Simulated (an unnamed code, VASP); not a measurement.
GaSb: VASP beside the unnamed code

```
CELL_PARAMETERS angstrom
0.00000 3.10692 3.10692
3.10692 0.00000 3.10692
3.10692 3.10692 0.00000
ATOMIC_POSITIONS crystal
Ga 0.00000 0.00000 0.00000
Sb 0.74195 0.75805 0.75805
```

Change from the starting cell: all Sb atoms moved +0.050 Å, as atom 2 along Cartesian [1 0 0].

Alike in both runs: task single point; functional PBE; k mesh 16 × 16 × 16; occupations gaussian, width 0.15 eV; no spin polarisation.

|  | VASP | unnamed code |
| --- | --- | --- |
| version | VASP 6.6.1 | unnamed code |
| potentials or method | VASP PAW PBE potentials, release 64 (Ga_d, Sb) | scalar-relativistic, plane waves, PAW |
| plane-wave cutoff (eV) | 520 | 420 |
| valence electrons in the cell | 18 | 28 |

|  | VASP | unnamed code | unnamed code less VASP |
| --- | --- | --- | --- |
| gap on the k mesh at the Fermi level (eV) | none | none | - |
| pressure (GPa) | 0.1 | 0.0 | -0.07 |
| largest component of the traceless stress (GPa) | 0.83 | 0.82 | -0.011 |
| rms of the force components (eV/Å) | 0.209 | 0.207 | -0.0021 |

Atom by atom the forces differ by 0.002 eV/Å (rms over components). A gap of «none» marks a metal or a gap that the smearing closes. The two sets of potentials don't hold the same shells in valence.

The runs have no spin-orbit coupling, so splittings on Sb are missing.

Time and hardware:

- unnamed code: 35 s of wall time on 1 thread of an Intel Xeon 6975P-C (Granite Rapids), started by `dft run input.yaml --threads 1 --pin off --max-ram 2560MiB --backend cpu --events-out ev --progress --plain --runs-dir out`.

Each run was timed once on a shared host, so it is rough. A time includes anything else that the run computed. The unnamed code was a development build. These times show the scale of the cost.
